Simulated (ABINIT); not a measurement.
# SnPt (P6_3/mmc) in ABINIT: equation of state

How stiff is SnPt in PBE, and what volume does it want? The cell is scaled to several volumes.

Everything below comes from runs of ABINIT 10.8.3 (patched build). Logs are shortened: lines on timing, memory, paths and dates and some standing lists are left out, and cuts for length are marked. The log counts tension as positive stress, the text compression.

## 1. The crystal as given

It takes space group P6_3/mmc (No. 194, hexagonal). The conventional cell has a = 4.101 Å, b = 4.101 Å, c = 5.441 Å, α = 90.00°, β = 90.00°, γ = 120.00°. Around Pt (site symmetry -3m) lie 2 Pt at 2.72 Å and 6 Sn at 2.73 Å. Sn (site symmetry -6m2) is surrounded by 6 Pt at 2.73 Å.

## 2. Equation of state, PBE

File run.abi:

```
# Datasets: one volume each
ndtset 7
getwfk -1
scalecart1 3*0.9795861087
scalecart2 3*0.9864848297
scalecart3 3*0.9932883884
scalecart4 3*1.0000000000
scalecart5 3*1.0066227096
scalecart6 3*1.0131594038
scalecart7 3*1.0196128224

# Pseudopotentials
pp_dirpath "./"
pseudos "Pt.GGA_PBE-JTH.xml, Sn.GGA_PBE-JTH.xml"

# Structure
acell 4.1014 4.1014 5.4405 Angstrom
rprim
     1.0000000000     0.0000000000     0.0000000000
    -0.5000000000     0.8660254038     0.0000000000
     0.0000000000     0.0000000000     1.0000000000
ntypat 2
znucl 78 50
natom 4
typat 1 1 2 2
xred
     0.0000000000     0.0000000000     0.5000000000
     0.0000000000     0.0000000000     0.0000000000
     0.6666666667     0.3333333333     0.7500000000
     0.3333333333     0.6666666667     0.2500000000

# Plane-wave basis
ecut 22.0
pawecutdg 44.0
pawxcdev 0

# k points
kptopt 1
ngkpt 8 8 5
nshiftk 1
shiftk 0.0 0.0 0.0

# Exchange and correlation
ixc 11

# Bands and occupations
nband 29
occopt 3
tsmear 0.00183747

# SCF cycle
nstep 100
tolvrs 1.0e-9

# Output
iomode 3
prtwf 1
prtden 0
prteig 0
prtebands 0
enunit 2
```

Potentials or basis: JTH PAW PBE v2.0.

On the command line:

```sh
> abinit run.abi > log 2>&1
```

run.abo:

```text
.Version 10.8.3 of ABINIT
 DATASET    1 : space group P6_3/m m c (#194); Bravais hP (primitive hexag.)
================================================================================
 Values of the parameters that define the memory need for DATASET  1.
     intxc =       0    ionmov =       0      iscf =      17    lmnmax =      18
     lnmax =       6     mgfft =      45  mpssoang =       3    mqgrid =    3008
     natom =       4  nloc_mem =       2    nspden =       1   nspinor =       1
    nsppol =       1      nsym =      24    n1xccc =       1    ntypat =       2
    occopt =       3   xclevel =       2
       mpw =        2487          nfft =       58320          nkpt =          30
 PAW method is used; the additional fine FFT grid is defined by:
   mgfftf=        64    nfftf =    147456
================================================================================
================================================================================
[... 71 lines left out ...]
 DATASET    7 : space group P6_3/m m c (#194); Bravais hP (primitive hexag.)
================================================================================
 Values of the parameters that define the memory need for DATASET  7.
     intxc =       0    ionmov =       0      iscf =      17    lmnmax =      18
     lnmax =       6     mgfft =      48  mpssoang =       3    mqgrid =    3131
     natom =       4  nloc_mem =       2    nspden =       1   nspinor =       1
    nsppol =       1      nsym =      24    n1xccc =       1    ntypat =       2
    occopt =       3   xclevel =       2
       mpw =        2830          nfft =       62208          nkpt =          30
 PAW method is used; the additional fine FFT grid is defined by:
   mgfftf=        64    nfftf =    147456
================================================================================
================================================================================

--------------------------------------------------------------------------------
------------- Echo of variables that govern the present computation ------------
--------------------------------------------------------------------------------
 -outvars: echo values of preprocessed input variables --------
            acell      7.7505227328E+00  7.7505227328E+00  1.0281054988E+01 Bohr
              amu      1.95080000E+02  1.18710000E+02
             ecut      2.20000000E+01 Hartree
           enunit           2
           getwfk          -1
              ixc          11
           jdtset        1    2    3    4    5    6    7
         kptrlatt        8    0    0      0    8    0      0    0    5
          kptrlen1     5.03558932E+01
          kptrlen2     5.07105239E+01
          kptrlen3     5.10602627E+01
          kptrlen4     5.14052749E+01
          kptrlen5     5.17457171E+01
          kptrlen6     5.20817377E+01
          kptrlen7     5.24134775E+01
            natom           4
            nband          29
           ndtset           7
            ngfft1         36      36      45
            ngfft2         36      36      45
            ngfft3         36      36      45
            ngfft4         36      36      45
            ngfft5         36      36      45
            ngfft6         36      36      45
            ngfft7         36      36      48
          ngfftdg          48      48      64
             nkpt          30
            nstep         100
             nsym          24
           ntypat           2
           occopt           3
        pawecutdg      4.40000000E+01 Hartree
         pawxcdev           0
           prtden           0
        prtebands           0
           prteig           0
            rprim1     9.7958610870E-01  0.0000000000E+00  0.0000000000E+00
                      -4.8979305435E-01  8.4834645534E-01  0.0000000000E+00
                       0.0000000000E+00  0.0000000000E+00  9.7958610870E-01
            rprim2     9.8648482970E-01  0.0000000000E+00  0.0000000000E+00
                      -4.9324241485E-01  8.5432092298E-01  0.0000000000E+00
                       0.0000000000E+00  0.0000000000E+00  9.8648482970E-01
            rprim3     9.9328838840E-01  0.0000000000E+00  0.0000000000E+00
                      -4.9664419420E-01  8.6021297765E-01  0.0000000000E+00
                       0.0000000000E+00  0.0000000000E+00  9.9328838840E-01
            rprim4     1.0000000000E+00  0.0000000000E+00  0.0000000000E+00
                      -5.0000000000E-01  8.6602540380E-01  0.0000000000E+00
                       0.0000000000E+00  0.0000000000E+00  1.0000000000E+00
            rprim5     1.0066227096E+00  0.0000000000E+00  0.0000000000E+00
                      -5.0331135480E-01  8.7176083856E-01  0.0000000000E+00
                       0.0000000000E+00  0.0000000000E+00  1.0066227096E+00
            rprim6     1.0131594038E+00  0.0000000000E+00  0.0000000000E+00
                      -5.0657970190E-01  8.7742178179E-01  0.0000000000E+00
                       0.0000000000E+00  0.0000000000E+00  1.0131594038E+00
            rprim7     1.0196128224E+00  0.0000000000E+00  0.0000000000E+00
                      -5.0980641120E-01  8.8301060624E-01  0.0000000000E+00
                       0.0000000000E+00  0.0000000000E+00  1.0196128224E+00
          spgroup         194
           tolvrs      1.00000000E-09
           tsmear      1.83747000E-03 Hartree
            typat      1  1  2  2
           useylm           1
           xangst1     0.0000000000E+00  0.0000000000E+00  2.6647191122E+00
                       0.0000000000E+00  0.0000000000E+00  0.0000000000E+00
                       2.0088372331E+00  1.1598027173E+00  3.9970786683E+00
                       1.0627832339E-16  2.3196054346E+00  1.3323595561E+00
           xangst2     0.0000000000E+00  0.0000000000E+00  2.6834853580E+00
                       0.0000000000E+00  0.0000000000E+00 -1.4896336153E-16
                       2.0229844403E+00  1.1679706112E+00  4.0252280370E+00
                       2.4887588783E-16  2.3359412223E+00  1.3417426790E+00
           xangst3     0.0000000000E+00  0.0000000000E+00  2.7019927385E+00
                       0.0000000000E+00  0.0000000000E+00  2.9998145507E-16
                       2.0369364981E+00  1.1760258355E+00  4.0529891078E+00
                       2.0665188397E-17  2.3520516710E+00  1.3509963693E+00
           xangst4     0.0000000000E+00  0.0000000000E+00  2.7202500000E+00
                       0.0000000000E+00  0.0000000000E+00  0.0000000000E+00
                       2.0507000000E+00  1.1839721970E+00  4.0803750000E+00
                       3.2310712392E-16  2.3679443941E+00  1.3601250000E+00
           xangst5     0.0000000000E+00  0.0000000000E+00  2.7382654258E+00
                       0.0000000000E+00  0.0000000000E+00 -1.5200426616E-16
                       2.0642811906E+00  1.1918133011E+00  4.1073981387E+00
                       1.6442877766E-16  2.3836266022E+00  1.3691327129E+00
           xangst6     0.0000000000E+00  0.0000000000E+00  2.7560468682E+00
                       0.0000000000E+00  0.0000000000E+00  0.0000000000E+00
[... 16 lines left out ...]
                       3.8492521173E+00  2.2223667461E+00  7.6590394051E+00
                       3.9051546411E-17  4.4447334922E+00  2.5530131350E+00
            xcart4     0.0000000000E+00  0.0000000000E+00  5.1405274940E+00
                       0.0000000000E+00  0.0000000000E+00  0.0000000000E+00
                       3.8752613664E+00  2.2373831931E+00  7.7107912410E+00
                       6.1058397354E-16  4.4747663862E+00  2.5702637470E+00
            xcart5     0.0000000000E+00  0.0000000000E+00  5.1745717148E+00
                       0.0000000000E+00  0.0000000000E+00 -2.8724643302E-16
                       3.9009260971E+00  2.2522007323E+00  7.7618575722E+00
                       3.1072535699E-16  4.5044014645E+00  2.5872858574E+00
            xcart6     0.0000000000E+00  0.0000000000E+00  5.2081737710E+00
                       0.0000000000E+00  0.0000000000E+00  0.0000000000E+00
                       3.9262574956E+00  2.2668258220E+00  7.8122606566E+00
                       1.9103146145E-17  4.5336516440E+00  2.6040868855E+00
            xcart7     0.0000000000E+00  0.0000000000E+00  5.2413477468E+00
                       0.0000000000E+00  0.0000000000E+00  0.0000000000E+00
                       3.9512661793E+00  2.2812645923E+00  7.8620216202E+00
                       1.2624595616E-17  4.5625291846E+00  2.6206738734E+00
             xred      0.0000000000E+00  0.0000000000E+00  5.0000000000E-01
                       0.0000000000E+00  0.0000000000E+00  0.0000000000E+00
                       6.6666666667E-01  3.3333333333E-01  7.5000000000E-01
                       3.3333333333E-01  6.6666666667E-01  2.5000000000E-01
            znucl       78.00000   50.00000

================================================================================

 chkinp: Checking input parameters for consistency, jdtset=   1.

 chkinp: Checking input parameters for consistency, jdtset=   2.

 chkinp: Checking input parameters for consistency, jdtset=   3.

 chkinp: Checking input parameters for consistency, jdtset=   4.
[... 48 lines left out ...]
- pspini: atom type   2  psp file is ./Sn.GGA_PBE-JTH.xml
 Pseudopotential format is: paw10
 basis_size (lnmax)=  6 (lmn_size= 18), orbitals=   0   0   1   1   2   2
 Spheres core radius: rc_sph= 2.51086398
 Shapefunction is BESSEL type: shapef(r,l)=aa(1,l)*jl(q(1,l)*r)+aa(2,l)*jl(q(2,l)*r)
 Radius for shape functions =  1.40702157
 Compensation charge density is not taken into account in XC energy/potential

   5.53094400E+03                                ecore*ucvol(ha*bohr**3)
--------------------------------------------------------------------------------

================================================================================

--- !BeginCycle
iteration_state: {dtset: 1, }
solver: {iscf: 17, nstep: 100, nline: 4, wfoptalg: 10, }
tolerances: {tolvrs: 1.00E-09, }
...

     iter   Etot(hartree)      deltaE(h)  residm     nres2
 ETOT  1  -193.10090584481    -1.931E+02 2.309E-01 2.570E+01
 ETOT  2  -193.61172502510    -5.108E-01 4.506E-02 1.325E+01
 ETOT  3  -193.53285124764     7.887E-02 8.601E-03 1.724E+00
 ETOT  4  -193.53845311465    -5.602E-03 6.987E-03 3.553E-01
 ETOT  5  -193.53924497263    -7.919E-04 2.780E-03 6.316E-02
 ETOT  6  -193.53931010519    -6.513E-05 3.838E-03 1.154E-03
 ETOT  7  -193.53945980772    -1.497E-04 3.744E-03 2.543E-03
 ETOT  8  -193.53949589635    -3.609E-05 5.805E-03 4.249E-03
 ETOT  9  -193.53948322844     1.267E-05 3.998E-03 3.645E-04
 ETOT 10  -193.53948496804    -1.740E-06 4.532E-03 2.176E-04
 ETOT 11  -193.53948456534     4.027E-07 2.373E-03 4.902E-05
[... 1561 lines left out ...]
 Cartesian components of stress tensor (hartree/bohr^3)
  sigma(1 1)=  2.11738188E-05  sigma(3 2)=  0.00000000E+00
  sigma(2 2)=  2.11738181E-05  sigma(3 1)=  0.00000000E+00
  sigma(3 3)=  5.75970851E-05  sigma(2 1)=  0.00000000E+00

-Cartesian components of stress tensor (GPa)         [Pressure= -9.8016E-01 GPa]
- sigma(1 1)=  6.22955255E-01  sigma(3 2)=  0.00000000E+00
- sigma(2 2)=  6.22955237E-01  sigma(3 1)=  0.00000000E+00
- sigma(3 3)=  1.69456475E+00  sigma(2 1)=  0.00000000E+00

== END DATASET(S) ==============================================================
================================================================================

 -outvars: echo values of variables after computation  --------
            acell      7.7505227328E+00  7.7505227328E+00  1.0281054988E+01 Bohr
           etotal1    -1.9353948461E+02
           etotal2    -1.9354580469E+02
           etotal3    -1.9355056543E+02
           etotal4    -1.9355393996E+02
           etotal5    -1.9355608347E+02
           etotal6    -1.9355714161E+02
           etotal7    -1.9355724015E+02
            fcart1     7.0930907925E-29  4.0951978783E-29 -0.0000000000E+00
                       7.0930907925E-29  4.0951978783E-29 -0.0000000000E+00
                      -7.8023998717E-28 -1.1057034272E-27 -0.0000000000E+00
                       6.3837817132E-28  1.0237994696E-27 -0.0000000000E+00
            fcart2     7.0434871362E-29  4.0665591940E-29 -0.0000000000E+00
                       7.0434871362E-29  4.0665591940E-29 -0.0000000000E+00
                       3.5217435681E-28  2.0332795970E-28 -0.0000000000E+00
                      -4.9304409953E-28 -2.8465914358E-28 -0.0000000000E+00
            fcart3    -6.9952425591E-29 -4.0387051745E-29 -0.0000000000E+00
                      -6.9952425591E-29 -4.0387051745E-29 -0.0000000000E+00
                       2.0985727677E-28 -2.0193525872E-28 -0.0000000000E+00
                      -6.9952425591E-29  2.8270936221E-28 -0.0000000000E+00
            fcart4    -0.0000000000E+00 -0.0000000000E+00 -0.0000000000E+00
                      -0.0000000000E+00 -0.0000000000E+00 -0.0000000000E+00
                       5.5586345664E-28  6.4185583264E-28 -0.0000000000E+00
[... 58 lines left out ...]
                       2.0369364981E+00  1.1760258355E+00  4.0529891078E+00
                       2.0665188397E-17  2.3520516710E+00  1.3509963693E+00
           xangst4     0.0000000000E+00  0.0000000000E+00  2.7202500000E+00
                       0.0000000000E+00  0.0000000000E+00  0.0000000000E+00
                       2.0507000000E+00  1.1839721970E+00  4.0803750000E+00
                       3.2310712392E-16  2.3679443941E+00  1.3601250000E+00
           xangst5     0.0000000000E+00  0.0000000000E+00  2.7382654258E+00
                       0.0000000000E+00  0.0000000000E+00 -1.5200426616E-16
                       2.0642811906E+00  1.1918133011E+00  4.1073981387E+00
                       1.6442877766E-16  2.3836266022E+00  1.3691327129E+00
           xangst6     0.0000000000E+00  0.0000000000E+00  2.7560468682E+00
                       0.0000000000E+00  0.0000000000E+00  0.0000000000E+00
                       2.0776859894E+00  1.1995525653E+00  4.1340703023E+00
                       1.0108949589E-17  2.3991051306E+00  1.3780234341E+00
           xangst7     0.0000000000E+00  0.0000000000E+00  2.7736017801E+00
                       0.0000000000E+00  0.0000000000E+00  0.0000000000E+00
                       2.0909200149E+00  1.2071932335E+00  4.1604026702E+00
                       6.6806482924E-18  2.4143864670E+00  1.3868008901E+00
             xred      0.0000000000E+00  0.0000000000E+00  5.0000000000E-01
                       0.0000000000E+00  0.0000000000E+00  0.0000000000E+00
                       6.6666666667E-01  3.3333333333E-01  7.5000000000E-01
                       3.3333333333E-01  6.6666666667E-01  2.5000000000E-01
 Calculation completed.
```

Run time: 12 min. Hardware: 1 thread of Arm Neoverse V2, shared host; peak memory 0.23 GiB.

Results:

* Equilibrium volume: 20.85 Å³/atom
* Bulk modulus at fixed shape and positions: 129 GPa
* Pressure derivative of the bulk modulus: 5.4

Energy against volume, from the lowest point:
| volume (Å³/atom) | energy (meV/atom) |
| --- | --- |
| 18.625 | 120.79 |
| 19.022 | 77.79 |
| 19.418 | 45.41 |
| 19.814 | 22.45 |
| 20.210 | 7.87 |
| 20.607 | 0.67 |
| 21.003 | 0.00 |

Caveat: pressures at fixed basis lie under the slope of the energies; the cell was scaled at fixed shape and fractional positions, which overstates the stiffness of a crystal with free parameters, most of all of layers and chains.
